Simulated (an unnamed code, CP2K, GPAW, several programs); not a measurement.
Many methods on one cell: LiHF2 (R-3m)

LiHF2 (R-3m) from a database structure, relaxed with r2SCAN+rVV10 in the unnamed code, was computed with several methods. Space group R-3m (No. 166), trigonal; conventional cell a = 2.935 Å, c = 13.093 Å, 8.14 Å³ an atom. Li is surrounded by 6 F at 1.99 Å; H is surrounded by 2 F at 1.13 Å; F is surrounded by 1 H at 1.13 Å and 3 Li at 1.99 Å. No spin polarisation and no zero-point or thermal motion.

```cif
data_structure
_symmetry_space_group_name_H-M 'R-3m:H'
_symmetry_Int_Tables_number 166
_cell_length_a 2.9354
_cell_length_b 2.9354
_cell_length_c 13.0934
_cell_angle_alpha 90.000
_cell_angle_beta 90.000
_cell_angle_gamma 120.000
_cell_volume 97.71
loop_
_atom_site_label
_atom_site_type_symbol
_atom_site_symmetry_multiplicity
_atom_site_Wyckoff_symbol
_atom_site_fract_x
_atom_site_fract_y
_atom_site_fract_z
_atom_site_occupancy
Li1 Li 3 a 0.00000 0.00000 0.00000 1
H1 H 3 b 0.33333 0.66667 0.16667 1
F1 F 6 c 0.33333 0.66667 0.08007 1
```

Gaps and times are for a single point on this cell; volume and bulk modulus come from each method's own relaxation or energy curve at fixed shape, which is too stiff where a cell has free coordinates or axes. Times are rough, from shared hosts (Arm Neoverse V2), and each method has its own mesh and cell size. A double dagger marks a value from a curve with shape and coordinates held. Gaps from k meshes are read at a limited set of points (mesh, symmetry points, PBE's band edges), so each method's own least gap may be somewhat smaller. Minimal bases can be far off for gaps. Curves at held shape can't give the bulk modulus of a layered or molecular crystal, so none is listed. GLLB-SC's gap includes the derivative discontinuity. d marks a direct gap, i an indirect one (no mark: not told apart), a dash a value that wasn't computed or didn't pass its checks.

| method | kind | gap (eV) | own volume (Å³/atom) | bulk modulus (GPa) | atoms computed | processor time |
| --- | --- | --- | --- | --- | --- | --- |
| light PBE (260 eV and a coarse mesh) | light plane-wave | 8.47 i | – | – | 4 | 0.56 s |
| PBE | semilocal | 8.46 i | – | – | 4 | 3 s |
| PBE/single zeta (GPAW) | small basis | 7.01 d | – | – | 4 | – |
| r2SCAN | semilocal | 9.24 i | – | – | 4 | 6.5 s |
| GLLB-SC (GPAW) | model potential | 14.28 | – | – | 4 | – |
| PBE/SZV (CP2K) | small basis | 7.50 i | – | – | 4 | – |
| PBE/DZVP (CP2K) | small basis | 8.50 i | 8.72‡ | – | 4 | – |

Against r2SCAN (9.24 eV) and with closed or daggered gaps left aside, the nearest gap at the points sampled is that of PBE/DZVP (CP2K) (-0.74 eV) and the farthest that of GLLB-SC (GPAW) (+5.04 eV). r2SCAN is only a yardstick of convenience: semilocal gaps usually lie below measured ones, which GLLB-SC and hybrids aim to mend.
